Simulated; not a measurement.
# SnSb: frozen-core PAW against all-electron methods

```
Sn Sb
1.0
     0.03065    3.08033    3.08033
     3.08033    0.03065    3.08033
     3.08033    3.08033    0.03065
Sn Sb
1 1
Direct
  0.00000 0.00000 0.00000
  0.50000 0.50000 0.50000
```

Atom numbers follow the list: Sn1, Sb2.

The cell is COD entry 9008724, as deposited and not checked against the literature; nothing was relaxed. The listed cell was then made from it by scaling, straining or moving an atom.

Spin–orbit coupling is left out, though it moves levels of the heavy atoms by tenths of an eV or more.

All numbers are computed: DFT, LDA, PAW with the program's default frozen-core files, scalar-relativistic; DFT, LDA, all-electron LAPW, scalar-relativistic.

For PAW: a Γ-centred 9×9×9 k mesh, Fermi–Dirac smearing of 0.03 eV, cutoff 420 eV, no spin polarisation; the PAW files were made with PBE, and the program remakes their frozen cores for this functional. LAPW targets a basis error of 1 meV/atom. The runs share mesh, smearing and spin set-up. Plane-wave (PAW) pressures include the program's estimate of the Pulay term.

Stress and pressure are positive in compression.

The change that made this cell: equal xy, yz and zx engineering shear strains of +1 %.

PAW results:

| quantity | PAW |
| --- | --- |
| pressure (GPa) | -2.48 |
| stress yz (GPa) | -0.06 |
| stress xz (GPa) | -0.06 |
| stress xy (GPa) | -0.06 |

Question: What does LAPW (all electrons) give for the same quantities?

Answer: 
| quantity | LAPW |
| --- | --- |
| pressure (GPa) | -2.46 |
| stress yz (GPa) | -0.06 |
| stress xz (GPa) | -0.06 |
| stress xy (GPa) | -0.06 |

Of two timed runs behind this (inputs of 2 atoms), the shorter took 6.8 s of wall time and the longer 32 s, on one thread of Arm Neoverse V2. Launch command: `dft run input.yaml --threads 1 --pin off --max-ram 3072MiB --backend cpu --events-out ev --progress --plain --runs-dir out`. The hosts were shared with other jobs. The program was a development build.
